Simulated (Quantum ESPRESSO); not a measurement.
# TiS2 (P-3m1) in Quantum ESPRESSO: reference runs

Aim: a first look at TiS2 with PBE, on the cell as given and on a disturbed one.

Everything below comes from runs of Quantum ESPRESSO 7.5. Logs are shortened: lines on timing, memory, paths and dates and some standing lists are left out, and cuts for length are marked.

**1. Starting point**

The structure is trigonal, space group P-3m1 (No. 164). Conventional cell: a = 3.412 Å, b = 3.412 Å, c = 5.695 Å, α = 90.00°, β = 90.00°, γ = 120.00°. Ti (site symmetry -3m) has 6 S at 2.43 Å as nearest neighbours. S (site symmetry 3m) has 3 Ti at 2.43 Å as nearest neighbours.

**2. Single point, PBE**

Input file pw.in:

```
&CONTROL
  calculation = 'scf'
  prefix = 'pwscf'
  outdir = './tmp'
  pseudo_dir = './pseudo'
  tprnfor = .true.
  tstress = .true.
  disk_io = 'low'
/
&SYSTEM
  ibrav = 0
  nat = 3
  ntyp = 2
  ecutwfc = 55
  ecutrho = 440
  nbnd = 19
  occupations = 'smearing'
  smearing = 'fd'
  degauss = 0.00367493
/
&ELECTRONS
  conv_thr = 6d-10
  electron_maxstep = 120
  mixing_beta = 0.5
/
ATOMIC_SPECIES
Ti    47.8670 ti_pbe_v1.4.uspp.F.UPF
S     32.0600 s_pbe_v1.4.uspp.F.UPF
CELL_PARAMETERS angstrom
   3.4120000000    0.0000000000    0.0000000000
  -1.7060000000    2.9548786777    0.0000000000
   0.0000000000    0.0000000000    5.6950000000
ATOMIC_POSITIONS crystal
Ti     0.0000000000    0.0000000000    0.0000000000
S      0.6666666667    0.3333333333    0.7500000000
S      0.3333333333    0.6666666667    0.2500000000
K_POINTS automatic
9 9 5 0 0 0
```

Input file pp_density.in:

```
&INPUTPP
  prefix = 'pwscf'
  outdir = './tmp'
  filplot = 'density.dat'
  plot_num = 0
/
&PLOT
  nfile = 1
  filepp(1) = 'density.dat'
  iflag = 3
  output_format = 6
  fileout = 'density.cube'
/
```

Input file pp_potential.in:

```
&INPUTPP
  prefix = 'pwscf'
  outdir = './tmp'
  filplot = 'potential.dat'
  plot_num = 11
/
&PLOT
  nfile = 1
  filepp(1) = 'potential.dat'
  iflag = 3
  output_format = 6
  fileout = 'potential.cube'
/
```

Potentials or basis: SSSP 1.3 efficiency PBE.

Launch:

```
OMP_NUM_THREADS=1 pw.x -in pw.in > pw.out
OMP_NUM_THREADS=1 pp.x -in pp_density.in > pp_density.out
OMP_NUM_THREADS=1 pp.x -in pp_potential.in > pp_potential.out
```

pw.out:

```text
This program is part of the open-source Quantum ESPRESSO suite
     for quantum simulation of materials; please cite
[... 6 lines left out ...]
     using ibrav=0 with symmetry is DISCOURAGED, use correct ibrav instead

     Subspace diagonalization in iterative solution of the eigenvalue problem:
     a serial algorithm will be used

     G-vector sticks info
     --------------------
     sticks:   dense  smooth     PW     G-vecs:    dense   smooth      PW
     Sum        1261     637    187                60419    21411    3465

     Using Slab Decomposition

     bravais-lattice index     =            0
     lattice parameter (alat)  =       6.4477  a.u.
     unit-cell volume          =     387.4708 (a.u.)^3
     number of atoms/cell      =            3
     number of atomic types    =            2
     number of electrons       =        24.00
     number of Kohn-Sham states=           19
     kinetic-energy cutoff     =      55.0000  Ry
     charge density cutoff     =     440.0000  Ry
     scf convergence threshold =      6.0E-10
     mixing beta               =       0.5000
     number of iterations used =            8  plain     mixing
     Exchange-correlation=  SLA  PW   PBX  PBC
                           (   1   4   3   4   0   0   0)

     celldm(1)=   6.447746  celldm(2)=   0.000000  celldm(3)=   0.000000
     celldm(4)=   0.000000  celldm(5)=   0.000000  celldm(6)=   0.000000

     crystal axes: (cart. coord. in units of alat)
               a(1) = (   1.000000   0.000000   0.000000 )
               a(2) = (  -0.500000   0.866025   0.000000 )
               a(3) = (   0.000000   0.000000   1.669109 )

     reciprocal axes: (cart. coord. in units 2 pi/alat)
               b(1) = (  1.000000  0.577350 -0.000000 )
               b(2) = (  0.000000  1.154701  0.000000 )
               b(3) = (  0.000000 -0.000000  0.599122 )

     PseudoPot. # 1 for Ti read from file:
     ti_pbe_v1.4.uspp.F.UPF
     Pseudo is Ultrasoft + core correction, Zval = 12.0
     Generated by new atomic code, or converted to UPF format
     Using radial grid of  851 points,  6 beta functions with:
                l(1) =   0
                l(2) =   0
                l(3) =   1
                l(4) =   1
                l(5) =   2
                l(6) =   2
     Q(r) pseudized with  6 coefficients,  rinner =    1.000   1.000   1.000
                                                       1.000   1.000

     PseudoPot. # 2 for S  read from file:
     s_pbe_v1.4.uspp.F.UPF
     Pseudo is Ultrasoft + core correction, Zval =  6.0
     Generated by new atomic code, or converted to UPF format
     Using radial grid of  907 points,  6 beta functions with:
                l(1) =   0
                l(2) =   0
                l(3) =   1
                l(4) =   1
                l(5) =   2
                l(6) =   2
     Q(r) pseudized with  8 coefficients,  rinner =    1.300   1.300   1.300
                                                       1.300   1.300

     atomic species   valence    mass     pseudopotential
     Ti               12.00    47.86700     Ti( 1.00)
     S                 6.00    32.06000     S ( 1.00)

     12 Sym. Ops., with inversion, found

   Cartesian axes

     site n.     atom                  positions (alat units)
         1        Ti     tau(   1) = (   0.0000000   0.0000000   0.0000000  )
         2        S      tau(   2) = (   0.5000000   0.2886751   1.2518318  )
         3        S      tau(   3) = (  -0.0000000   0.5773503   0.4172773  )

     number of k points=    50  Fermi-Dirac smearing, width (Ry)=  0.0037
                       cart. coord. in units 2pi/alat
        k(    1) = (   0.0000000   0.0000000   0.0000000), wk =   0.0049383
        k(    2) = (   0.0000000   0.0000000   0.1198244), wk =   0.0098765
        k(    3) = (   0.0000000   0.0000000   0.2396488), wk =   0.0098765
        k(    4) = (   0.0000000   0.1283001   0.0000000), wk =   0.0296296
        k(    5) = (   0.0000000   0.1283001   0.1198244), wk =   0.0296296
        k(    6) = (   0.0000000   0.1283001   0.2396488), wk =   0.0296296
[... 42 lines left out ...]
        k(   49) = (  -0.2222222   0.5132002  -0.1198244), wk =   0.0592593
        k(   50) = (  -0.2222222   0.5132002  -0.2396488), wk =   0.0592593

     Dense  grid:    60419 G-vectors     FFT dimensions: (  45,  45,  72)

     Smooth grid:    21411 G-vectors     FFT dimensions: (  32,  32,  54)

     Check: negative core charge=   -0.000002

     Initial potential from superposition of free atoms

     starting charge      22.9999, renormalised to      24.0000

     negative rho (up, down):  1.222E-03 0.000E+00
     Starting wfcs are   18 randomized atomic wfcs +    1 random wfcs

     Self-consistent Calculation

     iteration #  1     ecut=    55.00 Ry     beta= 0.50
     Davidson diagonalization with overlap
     ethr =  1.00E-02,  avg # of iterations =  5.2

     Threshold (ethr) on eigenvalues was too large:
     Diagonalizing with lowered threshold

     Davidson diagonalization with overlap
     ethr =  7.50E-04,  avg # of iterations =  1.7

     negative rho (up, down):  1.217E-03 0.000E+00

     total energy              =    -167.67781834 Ry
     estimated scf accuracy    <       0.21004767 Ry

     iteration #  2     ecut=    55.00 Ry     beta= 0.50
     Davidson diagonalization with overlap
     ethr =  8.75E-04,  avg # of iterations =  2.1

     negative rho (up, down):  9.296E-04 0.000E+00

     total energy              =    -167.72962370 Ry
     estimated scf accuracy    <       0.01252146 Ry

     iteration #  3     ecut=    55.00 Ry     beta= 0.50
     Davidson diagonalization with overlap
     ethr =  5.22E-05,  avg # of iterations =  4.3
[... 60 lines left out ...]
     iteration # 10     ecut=    55.00 Ry     beta= 0.50
     Davidson diagonalization with overlap
     ethr =  2.00E-10,  avg # of iterations =  2.3

     negative rho (up, down):  6.105E-04 0.000E+00

     total energy              =    -167.73156119 Ry
     estimated scf accuracy    <          2.4E-09 Ry

     iteration # 11     ecut=    55.00 Ry     beta= 0.50
     Davidson diagonalization with overlap
     ethr =  1.02E-11,  avg # of iterations =  3.1

     negative rho (up, down):  6.105E-04 0.000E+00

     End of self-consistent calculation

          k = 0.0000 0.0000 0.0000 (  2695 PWs)   bands (ev):

   -49.8346 -26.0609 -26.0171 -26.0171  -5.9419  -4.2605   2.4819   5.0424
     5.0424   7.7821   7.8782   7.8782   8.3042   8.3042   8.7186  11.2517
    11.2517  13.8649  14.6716

          k = 0.0000 0.0000 0.1198 (  2683 PWs)   bands (ev):

   -49.8346 -26.0609 -26.0171 -26.0171  -5.8453  -4.4343   2.8554   5.0575
     5.0575   6.9527   7.8152   7.8152   8.2987   8.2987   9.0601  11.3542
    11.3542  13.9926  15.1780

          k = 0.0000 0.0000 0.2396 (  2684 PWs)   bands (ev):

   -49.8346 -26.0610 -26.0171 -26.0171  -5.6233  -4.7730   3.7337   5.0828
     5.0828   5.6891   7.7184   7.7184   8.2883   8.2883   9.2797  11.5211
    11.5211  14.2905  15.9534
[... 271 lines left out ...]
          k =-0.2222 0.5132-0.1198 (  2662 PWs)   bands (ev):

   -49.8220 -26.1247 -26.0769 -26.0338  -4.1661  -4.1002   3.1465   3.6801
     4.4757   5.0009   5.3354   5.6325   8.8828   9.3169   9.5554  10.7913
    11.4881  14.8429  16.2298

          k =-0.2222 0.5132-0.2396 (  2662 PWs)   bands (ev):

   -49.8220 -26.1247 -26.0769 -26.0338  -4.1698  -4.0892   3.0932   3.4505
     4.6044   4.8942   5.5685   5.8145   8.7547   9.2467   9.4977  10.9500
    11.7877  14.8250  15.9047

     the Fermi energy is     7.8138 ev

!    total energy              =    -167.73156120 Ry
     estimated scf accuracy    <          3.1E-10 Ry
     smearing contrib. (-TS)   =      -0.00037294 Ry
     internal energy E=F+TS    =    -167.73118825 Ry

     The total energy is F=E-TS. E is the sum of the following terms:
     one-electron contribution =     -77.53326834 Ry
     hartree contribution      =      46.80564839 Ry
     xc contribution           =     -34.90649365 Ry
     ewald contribution        =    -102.09707466 Ry

     convergence has been achieved in  11 iterations

     negative rho (up, down):  6.105E-04 0.000E+00

     Forces acting on atoms (cartesian axes, Ry/au):

     atom    1 type  1   force =    -0.00000000    0.00000000    0.00000000
     atom    2 type  2   force =    -0.00000000    0.00000000    0.00527334
     atom    3 type  2   force =     0.00000000    0.00000000   -0.00527334

     Total force =     0.007458     Total SCF correction =     0.000051

     Computing stress (Cartesian axis) and pressure

     negative rho (up, down):  6.105E-04 0.000E+00
          total   stress  (Ry/bohr**3)                   (kbar)     P=        3.42
   0.00000007   0.00000000   0.00000000            0.01        0.00        0.00
   0.00000000   0.00000007   0.00000000            0.00        0.01        0.00
   0.00000000   0.00000000   0.00006969            0.00        0.00       10.25

=------------------------------------------------------------------------------=
   JOB DONE.
=------------------------------------------------------------------------------=
```

pp_potential.out:

```text
This program is part of the open-source Quantum ESPRESSO suite
     for quantum simulation of materials; please cite
         "P. Giannozzi et al., J. Phys.:Condens. Matter 21 395502 (2009);
         "P. Giannozzi et al., J. Phys.:Condens. Matter 29 465901 (2017);
         "P. Giannozzi et al., J. Chem. Phys. 152 154105 (2020);
     in publications or presentations arising from this work. More details at

     IMPORTANT: XC functional enforced from input :
     Exchange-correlation= PBE
                           (   1   4   3   4   0   0   0)
     Any further DFT definition will be discarded
     Please, verify this is what you really want

     G-vector sticks info
     --------------------
     sticks:   dense  smooth     PW     G-vecs:    dense   smooth      PW
     Sum        1261     637    187                60419    21411    3465

     Using Slab Decomposition

     Check: negative core charge=   -0.000002

     negative rho (up, down):  6.105E-04 0.000E+00

     Calling punch_plot, plot_num =  11
     Writing data to file  potential.dat
     Reading data from file  potential.dat

     Writing data to be plotted to file potential.cube
     Plot Type: 3D                     Output format: Gaussian cube

=------------------------------------------------------------------------------=
   JOB DONE.
=------------------------------------------------------------------------------=
```

Wall time 1.7 min (1 thread of Intel Xeon Platinum 8259CL at 2.50GHz (Skylake/Cascade Lake), shared host); peak memory 0.3 GiB.

What came out:

```
Free energy            : -2282.1041 eV
Pressure               : 0.3 GPa
Largest force          : 0.136 eV/Å
Band gap on the k mesh : none (metal or under the smearing width)
```

Forces on the atoms (eV/Å):
```
Ti   0.000  0.000  0.000
S    0.000  0.000  0.136
S    0.000  0.000 -0.136
```

**3. Single point, PBE (atoms moved at random, drawn with an rms of 0.05 Å)**

pw.in: that of step 2 with these lines changed.

```diff
@@ -7,3 +7,3 @@
   tstress = .true.
-  disk_io = 'low'
+  disk_io = 'nowf'
 /
@@ -33,5 +33,5 @@
 ATOMIC_POSITIONS crystal
-Ti     0.0000000000    0.0000000000    0.0000000000
-S      0.6666666667    0.3333333333    0.7500000000
-S      0.3333333333    0.6666666667    0.2500000000
+Ti     0.0177960000   -0.0027280000   -0.0002240000
+S      0.6694040000    0.3326510000    0.7494590000
+S      0.3398290000    0.6595270000    0.2555370000
 K_POINTS automatic
```

Potentials or basis: SSSP 1.3 efficiency PBE.

Launch:

```
OMP_NUM_THREADS=1 pw.x -in pw.in > pw.out
```

It took 3.8 min on 1 thread of Intel Xeon Platinum 8259CL at 2.50GHz (Skylake/Cascade Lake), shared host; peak memory 0.41 GiB.

It converged, with:

- Free energy: -2282.0913 eV
- Pressure: -0.6 GPa
- Largest force: 0.455 eV/Å
- Band gap on the k mesh: none (metal or under the smearing width)

Forces on the atoms (eV/Å):
```
Ti  -0.061 -0.008  0.215
S    0.112 -0.047  0.234
S   -0.050  0.055 -0.449
```

Stress tensor (GPa, compression positive):
```
-0.75  0.19 -0.61
 0.19 -0.57  0.38
-0.61  0.38 -0.45
```

Levels at points of the mesh, in eV from the Fermi level:
```tsv
k point	band 10	band 11	band 12	band 13	band 14	band 15
(0.00, 0.00, 0.00)	-0.01	0.04	0.06	0.56	0.58	0.89
```
